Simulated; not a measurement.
# CuF2 (I4/mmm): notebook

One crystal, CuF2, is run at these levels: r2SCAN; tasks: single point, equation of state.

All numbers are computed with an electronic-structure code; they aren't measurements. Logs are shortened: lines on timing, memory, paths and dates and some standing lists are left out, and cuts for length are marked.

## (1) The crystal as given

Symmetry: I4/mmm, No. 139, tetragonal system. Conventional cell: a = 3.733 Å, b = 3.733 Å, c = 11.934 Å, α = 90.00°, β = 90.00°, γ = 90.00°. Cu (site symmetry 4/mmm) has 4 F at 1.87 Å as nearest neighbours. F (site symmetry mmm) is surrounded by 2 Cu at 1.87 Å.

The cell comes from a database or a generator and needn't be the stable form of this composition.

## (2) Single point, r2SCAN, 26.05 Å³/atom (volume scaled by 0.94)

Contents of input.yaml:

```yaml
crystal:
  lattice:
    - [-1.8282985337, 1.8282985337, 5.8451227193]
    - [1.8282985337, -1.8282985337, 5.8451227193]
    - [1.8282985337, 1.8282985337, -5.8451227193]
  atoms:
    - { symbol: Cu, position: [0.0, 0.0, 0.0] }
    - { symbol: F, position: [0.0, 0.5, 0.5] }
    - { symbol: F, position: [0.5, 0.0, 0.5] }
hamiltonian:
  xc: r2scan
  pseudopotentials: { kind: paw }
kpoints:
  mp_grid: { grid: [10, 10, 10] }
scf:
  occupations: { method: fermi_dirac, width: 0.05 }
output:
  forces: true
  stress: true
  eigenvalues: true
```

Potentials or basis: built-in PAW.

Started as:

```bash
$ dft run input.yaml --threads 2 --pin off --max-ram 5632MiB --backend cpu --events-out ev --progress --plain --runs-dir out
```

The log of the run:

```text
Warning: RAYON_NUM_THREADS=2 ignored (pool sized by the plan → 2); use --threads N
basis.fft_grid_basis auto: the FFT boxes are laid along the combinations [[1, 0, 1], [0, 1, 1], [0, 0, 1]] of the cell's own vectors, 3.657, 3.657 and 6.391 Å long. The dense box has 27×27×48 points. Along the cell's own vectors, as sized, it would have 48×48×48, 3.16 times as many. Of the 16 symmetry operations that the crystal satisfies within crystal.symmetry.tolerance (time reversal apart; of a slab, those that keep its plane) the dense box along the cell's own vectors carries 16, and the one as laid loses 12 of those. basis.fft_grid_basis: typed keeps the cell's own vectors: state it where this run's energies or levels are differenced outside the engine with another run's, or held beside a run that keeps those vectors.
Engine: dft, aarch64-unknown-linux-gnu
Pseudopotentials: kind: paw
Pseudopotential: Cu, paw, valence charge 19, recommended cutoff 500 eV (meta_gga), Cu.paw
Pseudopotential: F, paw, valence charge 7, recommended cutoff 500 eV (meta_gga), F.paw
Functional definition: r2SCAN
  parameter k0 = 0.174
  parameter k1 = 0.065
  parameter a1 = 4.9479
  exchange = r2scan_x(k0 = k0, k1 = k1, a1 = a1)
  correlation = r2scan_c
Crystal: 3 atoms, lattice volume = 78.153 Å³
Basis set: ecut = 500 eV, 1977 PW (Γ), FFT grids on a1+a3, a2+a3, a3, exchange–correlation on 108×108×192 points (64 copies of the dense FFT grid, shifted against one another)
Bands: 21, of which v1, the nominal top of the filled ones, is band 17 counted from 1 (16 counted from 0)
Symmetry: 16 space group operations
Space group: I4/mmm (ITA 139), of the structure as read, at distance tolerance 4.3e-5 Å
k-points: 102 of 1000
Non-local potential: Cu, projectors of the file, l = 0: 3, l = 1: 2, l = 2: 3, l = 3: 1
Non-local potential: F, projectors of the file, l = 0: 2, l = 1: 2, l = 2: 1
PAW form: soft (Blöchl's): semilocal exchange-correlation on the pseudo side does not see the compensation charge
PAW frozen core: Cu, regenerated for the run's functional (the file was generated under x = pbe(κ = 0.804, μ = 0.2195149727645171), c = pbe(β = 0.06672455060314922))
PAW frozen core: F, regenerated for the run's functional (the file was generated under x = pbe(κ = 0.804, μ = 0.2195149727645171), c = pbe(β = 0.06672455060314922))
PAW one-centre angular grid: Cu, 590 points (default); XC on 160 Gauss nodes
PAW one-centre angular grid: F, 302 points (default); XC on 160 Gauss nodes
Initial density: superposition of atomic densities (neutral atoms: chi_scale 0, normalization atom), corrected by the library's trained network
Initial wavefunctions: pseudopotential atomic-orbital guess
Functional: x = r2scan, c = r2scan; τ floored in thin density (d = 2e-4 eV/Å³)
SCF iter   1: F=—  HF=-8249.609185 eV  |F-HF|=—  |Δ(HF+E_count)|=         —  Δρ=1.03e-2  dr2=5.94e-2  dr2_τ=7.31e-2  ethr=1.77e-3  ⟨swp⟩=6.0  Hψ=10716  notcnv=0
preconditioner: auto → LDOS  [metal: Δε(μ)=0.083 eV  Ē_g=14.801 eV  σ=0.050 eV  W_gap=0.39  n_scr=20 (ndim 8)  ℏωp=21.0 eV  f_vac=0.567  D(μ)=1.10/eV (n_scr^D=2)  β→1.0]
SCF iter   2: F=—  HF=-8249.658194 eV  |F-HF|=—  |Δ(HF+E_count)|=   4.90e-2  Δρ=1.42e-2  dr2=8.02e-2  dr2_τ=3.09e-3  ethr=1.80e-4  ⟨swp⟩=3.0  Hψ=5510  notcnv=0  defer=12
SCF iter   3: F=—  HF=-8249.626374 eV  |F-HF|=—  |Δ(HF+E_count)|=   3.18e-2  Δρ=1.82e-3  dr2=9.95e-4  dr2_τ=1.84e-4  ethr=1.80e-4  ⟨swp⟩=2.5  Hψ=3983  notcnv=0  defer=12
SCF iter   4: F=—  HF=-8249.626411 eV  |F-HF|=—  |Δ(HF+E_count)|=   3.68e-5  Δρ=3.47e-4  dr2=5.66e-5  dr2_τ=3.52e-6  ethr=3.02e-6  ⟨swp⟩=2.0  Hψ=3802  notcnv=0  defer=12
SCF iter   5: F=—  HF=-8249.626394 eV  |F-HF|=—  |Δ(HF+E_count)|=   1.68e-5  Δρ=1.35e-4  dr2=7.88e-6  dr2_τ=4.94e-7  ethr=1.72e-7  ⟨swp⟩=3.0  Hψ=3660  notcnv=0  defer=11
SCF iter   6: F=—  HF=-8249.626397 eV  |F-HF|=—  |Δ(HF+E_count)|=   2.67e-6  Δρ=4.14e-5  dr2=9.10e-7  dr2_τ=2.17e-8  ethr=2.39e-8  ⟨swp⟩=2.0  Hψ=3323  notcnv=0  defer=12
SCF iter   7: F=-8249.626397 eV  HF=-8249.626397 eV  |F-HF|=1.33e-8  |Δ(HF+E_count)|=   1.90e-7  Δρ=4.74e-6  dr2=9.84e-9  dr2_τ=3.95e-10  ethr=3.03e-10  ⟨swp⟩=4.4  Hψ=9687  notcnv=0
SCF 1 converged in 7 iterations: F = -8249.626397 eV  dr2 = 9.84e-9
SCF converged after 7 iterations
Free energy (F): -8249.626397 eV
Harris-Foulkes:  -8249.626397 eV  (|F-HF|=1.33e-8)
Internal energy: -8249.617853 eV  (E = F + TS)
E sigma→0 (E₀):  -8249.622125 eV
Entropy (-TS):   -0.008544 eV (-2.848 meV/atom)
Fermi energy:    -0.732004 eV
--- Per-component energies (eV) ---
  E_band       = -859.656927
  E_kinetic    = 710.615508
  E_local      = -10312.547114  (includes V_loc(G=0)·N_el)
  E_nonlocal   = 542.504623
  E_hartree    = 4575.802625
  E_xc         = -239.409698
  E_vxc        = -352.481523  (∫ρ·V_xc dr)
  E_paw        = -2082.035676  (= ΣΔE_a)
  E_vpaw       = -624.895420  (= ΣTr[D̂ρ^β])
  E_aug_tail   = 0.002149  (compensation charges beyond the density's cutoff)
  E_vtau       = 25.530407  (kinetic-family band-sum trace: ∫τ·v_τ [+ j·A + Jᵃ·Aᵃ] dr)
  E_ewald      = -1444.186379
  E_core_change = -0.363891  (= ΣΔE_core)
  E_smearing   = -0.008544  (= −TS)
  E_closure    = -0.000000  (closes the sum)
  Σ components = -8249.626397   (vs F -8249.626397, Δ=0.00e0)
--- Forces (eV/Å), atoms counted from 1 ---
  atom   1  Cu     0.00000000     0.00000000     0.00000000
  atom   2  F      0.00000000     0.00000000    -0.00000000
  atom   3  F     -0.00000000     0.00000000     0.00000000
  max |Σ_I F_I| component: 6.94e-29 eV/Å
--- Stress (GPa, compression-positive) ---
        2.776885       0.000000       0.000000
        0.000000       2.776885      -0.000000
       -0.000000       0.000000      -0.032099
  P = ⅓ Tr σ = 1.8406 GPa (18.406 kbar)
--- Band table (eV; the first three rows and the last of 102) ---
  k-point 0: bands = ["-116.8131", "-72.8614", "-72.8614", "-72.1985", "-25.4634", "-24.6844", "-6.7185", "-6.7185", "-5.4609", "-4.3007", "-4.0280", "-4.0280", "-3.3460", "-2.8460", "-2.8460", "-2.5860", "-2.2549", "3.0668", "7.0227", "7.9075", "12.0903"]
  k-point 1: bands = ["-116.8131", "-72.8615", "-72.8615", "-72.1985", "-25.4107", "-24.7031", "-6.9235", "-6.8223", "-5.4698", "-4.6003", "-4.4868", "-4.0851", "-2.9924", "-2.7490", "-2.6734", "-2.5306", "-1.8432", "3.3887", "7.0892", "8.1893", "11.9786"]
  k-point 2: bands = ["-116.8131", "-72.8617", "-72.8617", "-72.1985", "-25.2696", "-24.7515", "-7.4439", "-7.1081", "-5.4924", "-5.4892", "-4.8558", "-4.0003", "-2.5736", "-2.4903", "-2.4195", "-2.3394", "-0.9557", "4.2411", "7.2308", "8.9379", "10.9676"]
  k-point 101: bands = ["-116.8131", "-72.8614", "-72.8614", "-72.1985", "-25.4633", "-24.6844", "-6.7187", "-6.7187", "-5.4809", "-4.2994", "-4.0280", "-4.0280", "-3.3460", "-2.8457", "-2.8457", "-2.5700", "-2.2549", "4.0923", "4.4439", "11.0517", "11.7228"]
```

It took 10 s on 2 threads of Arm Neoverse V2, shared host; peak memory 0.59 GiB.

Results:

- Free energy: -8249.6264 eV
- Pressure: 1.8 GPa
- Band gap on the k mesh: none (metal or under the smearing width)

Caveat: an odd number of electrons without spin polarisation forces a metal; a magnetic or distorted state may lie lower; the run has no spin polarisation; semilocal functionals often make such compounds metallic where correlation or magnetic order opens a gap, which also shifts bond lengths; the PAW data sets come from PBE, with cores solved anew for the run's functional, which leaves a small shift of forces and pressure.

## (3) Single point, r2SCAN, 26.61 Å³/atom (volume scaled by 0.96)

Edit input.yaml of step 2 so:

```diff
@@ -2,5 +2,5 @@
   lattice:
-    - [-1.8282985337, 1.8282985337, 5.8451227193]
-    - [1.8282985337, -1.8282985337, 5.8451227193]
-    - [1.8282985337, 1.8282985337, -5.8451227193]
+    - [-1.8411742997, 1.8411742997, 5.8862869116]
+    - [1.8411742997, -1.8411742997, 5.8862869116]
+    - [1.8411742997, 1.8411742997, -5.8862869116]
   atoms:
@@ -20 +20,5 @@
   eigenvalues: true
+  write_density: true
+  write_potential: true
+  elf: true
+  volumetric_format: npy
```

Potentials or basis: built-in PAW.

Started as:

```bash
$ dft run input.yaml --threads 2 --pin off --max-ram 5632MiB --backend cpu --events-out ev --progress --plain --runs-dir out
```

Run time: 16 s. Hardware: 2 threads of Arm Neoverse V2, shared host; peak memory 0.68 GiB.

It converged, with:

* Free energy: -8249.6395 eV
* Pressure: 0.7 GPa
* Band gap on the k mesh: none (metal or under the smearing width)

Caveat: an odd number of electrons without spin polarisation forces a metal; a magnetic or distorted state may lie lower; the run has no spin polarisation; semilocal functionals often make such compounds metallic where correlation or magnetic order opens a gap, which also shifts bond lengths; the PAW data sets come from PBE, with cores solved anew for the run's functional, which leaves a small shift of forces and pressure.

## (4) Single point, r2SCAN, 27.16 Å³/atom (volume scaled by 0.98)

Contents of input.yaml:

```yaml
crystal:
  lattice:
    - [-1.8538724548, 1.8538724548, 5.9268832766]
    - [1.8538724548, -1.8538724548, 5.9268832766]
    - [1.8538724548, 1.8538724548, -5.9268832766]
  atoms:
    - { symbol: Cu, position: [0.0, 0.0, 0.0] }
    - { symbol: F, position: [0.0, 0.5, 0.5] }
    - { symbol: F, position: [0.5, 0.0, 0.5] }
hamiltonian:
  xc: r2scan
  pseudopotentials: { kind: paw }
kpoints:
  mp_grid: { grid: [10, 10, 10] }
scf:
  occupations: { method: fermi_dirac, width: 0.05 }
output:
  forces: true
  stress: true
  eigenvalues: true
```

Started as:

```bash
$ dft run input.yaml --threads 2 --pin off --max-ram 5632MiB --backend cpu --events-out ev --progress --plain --runs-dir out
```

Run time: 11 s. Hardware: 2 threads of Arm Neoverse V2, shared host; peak memory 0.64 GiB.

It converged, with:

```
Free energy            : -8249.6417 eV
Pressure               : -0.3 GPa
Band gap on the k mesh : none (metal or under the smearing width)
```

Caveat: an odd number of electrons without spin polarisation forces a metal; a magnetic or distorted state may lie lower; the run has no spin polarisation; semilocal functionals often make such compounds metallic where correlation or magnetic order opens a gap, which also shifts bond lengths; the PAW data sets come from PBE, with cores solved anew for the run's functional, which leaves a small shift of forces and pressure.

## (5) Single point, r2SCAN, 27.71 Å³/atom

Edit input.yaml of step 4 so:

```diff
@@ -2,5 +2,5 @@
   lattice:
-    - [-1.8538724548, 1.8538724548, 5.9268832766]
-    - [1.8538724548, -1.8538724548, 5.9268832766]
-    - [1.8538724548, 1.8538724548, -5.9268832766]
+    - [-1.866399, 1.866399, 5.966931]
+    - [1.866399, -1.866399, 5.966931]
+    - [1.866399, 1.866399, -5.966931]
   atoms:
```

Started as:

```bash
$ dft run input.yaml --threads 2 --pin off --max-ram 5632MiB --backend cpu --events-out ev --progress --plain --runs-dir out
```

Wall time 11 s (2 threads of Arm Neoverse V2, shared host); peak memory 0.64 GiB.

The run converged. Its results:

```
Free energy            : -8249.6340 eV
Pressure               : -1.2 GPa
Band gap on the k mesh : none (metal or under the smearing width)
```

Caveat: an odd number of electrons without spin polarisation forces a metal; a magnetic or distorted state may lie lower; the run has no spin polarisation; semilocal functionals often make such compounds metallic where correlation or magnetic order opens a gap, which also shifts bond lengths; the PAW data sets come from PBE, with cores solved anew for the run's functional, which leaves a small shift of forces and pressure.

## (6) Single point, r2SCAN, 28.27 Å³/atom (volume scaled by 1.02)

Edit input.yaml of step 5 so:

```diff
@@ -2,5 +2,5 @@
   lattice:
-    - [-1.866399, 1.866399, 5.966931]
-    - [1.866399, -1.866399, 5.966931]
-    - [1.866399, 1.866399, -5.966931]
+    - [-1.8787596185, 1.8787596185, 6.006448251]
+    - [1.8787596185, -1.8787596185, 6.006448251]
+    - [1.8787596185, 1.8787596185, -6.006448251]
   atoms:
@@ -20 +20,5 @@
   eigenvalues: true
+  write_density: true
+  write_potential: true
+  elf: true
+  volumetric_format: npy
```

Potentials or basis: built-in PAW.

Started as:

```bash
$ dft run input.yaml --threads 2 --pin off --max-ram 5632MiB --backend cpu --events-out ev --progress --plain --runs-dir out
```

Wall time 19 s (2 threads of Arm Neoverse V2, shared host); peak memory 0.71 GiB.

It converged, with:

- Free energy: -8249.6175 eV
- Pressure: -2.0 GPa
- Band gap on the k mesh: none (metal or under the smearing width)

Caveat: an odd number of electrons without spin polarisation forces a metal; a magnetic or distorted state may lie lower; the run has no spin polarisation; semilocal functionals often make such compounds metallic where correlation or magnetic order opens a gap, which also shifts bond lengths; the PAW data sets come from PBE, with cores solved anew for the run's functional, which leaves a small shift of forces and pressure.

## (7) Single point, r2SCAN, 28.82 Å³/atom (volume scaled by 1.04)

Contents of input.yaml:

```yaml
crystal:
  lattice:
    - [-1.8909596981, 1.8909596981, 6.0454522546]
    - [1.8909596981, -1.8909596981, 6.0454522546]
    - [1.8909596981, 1.8909596981, -6.0454522546]
  atoms:
    - { symbol: Cu, position: [0.0, 0.0, 0.0] }
    - { symbol: F, position: [0.0, 0.5, 0.5] }
    - { symbol: F, position: [0.5, 0.0, 0.5] }
hamiltonian:
  xc: r2scan
  pseudopotentials: { kind: paw }
kpoints:
  mp_grid: { grid: [10, 10, 10] }
scf:
  occupations: { method: fermi_dirac, width: 0.05 }
output:
  forces: true
  stress: true
  eigenvalues: true
```

Started as:

```bash
$ dft run input.yaml --threads 2 --pin off --max-ram 5632MiB --backend cpu --events-out ev --progress --plain --runs-dir out
```

Run time: 10 s. Hardware: 2 threads of Arm Neoverse V2, shared host; peak memory 0.65 GiB.

Results (log left out):

- Free energy: -8249.5933 eV
- Pressure: -2.7 GPa
- Band gap on the k mesh: none (metal or under the smearing width)

Caveat: an odd number of electrons without spin polarisation forces a metal; a magnetic or distorted state may lie lower; the run has no spin polarisation; semilocal functionals often make such compounds metallic where correlation or magnetic order opens a gap, which also shifts bond lengths; the PAW data sets come from PBE, with cores solved anew for the run's functional, which leaves a small shift of forces and pressure.

## (8) Single point, r2SCAN, 29.38 Å³/atom (volume scaled by 1.06)

Edit input.yaml of step 7 so:

```diff
@@ -2,5 +2,5 @@
   lattice:
-    - [-1.8909596981, 1.8909596981, 6.0454522546]
-    - [1.8909596981, -1.8909596981, 6.0454522546]
-    - [1.8909596981, 1.8909596981, -6.0454522546]
+    - [-1.9030043522, 1.9030043522, 6.0839593581]
+    - [1.9030043522, -1.9030043522, 6.0839593581]
+    - [1.9030043522, 1.9030043522, -6.0839593581]
   atoms:
@@ -20 +20,5 @@
   eigenvalues: true
+  write_density: true
+  write_potential: true
+  elf: true
+  volumetric_format: npy
```

Started as:

```bash
$ dft run input.yaml --threads 2 --pin off --max-ram 5632MiB --backend cpu --events-out ev --progress --plain --runs-dir out
```

Wall time 16 s (2 threads of Arm Neoverse V2, shared host); peak memory 0.73 GiB.

It converged, with:

| Item | Value |
| --- | --- |
| Free energy | -8249.5621 eV |
| Pressure | -3.3 GPa |
| Band gap on the k mesh | none (metal or under the smearing width) |

Caveat: an odd number of electrons without spin polarisation forces a metal; a magnetic or distorted state may lie lower; the run has no spin polarisation; semilocal functionals often make such compounds metallic where correlation or magnetic order opens a gap, which also shifts bond lengths; the PAW data sets come from PBE, with cores solved anew for the run's functional, which leaves a small shift of forces and pressure.

## (9) Equation of state, r2SCAN

Potentials or basis: built-in PAW.

This step only gathers the single runs of the series.

What came out:

```
Equilibrium volume                        : 26.99 Å³/atom
Bulk modulus at fixed shape and positions : 48 GPa
Pressure derivative of the bulk modulus   : 4.6
```

Energy against volume, from the lowest point:
```csv
volume (Å³/atom),energy (meV/atom)
26.051,5.09
26.605,0.71
27.160,0.00
27.714,2.57
28.268,8.05
28.823,16.14
29.377,26.53
```

Caveat: the cell was scaled at fixed shape and fractional positions, which overstates the stiffness of a crystal with free parameters, most of all of layers and chains; the PAW data sets were made with another functional, which shifts forces and pressure a little; the run has no spin polarisation.
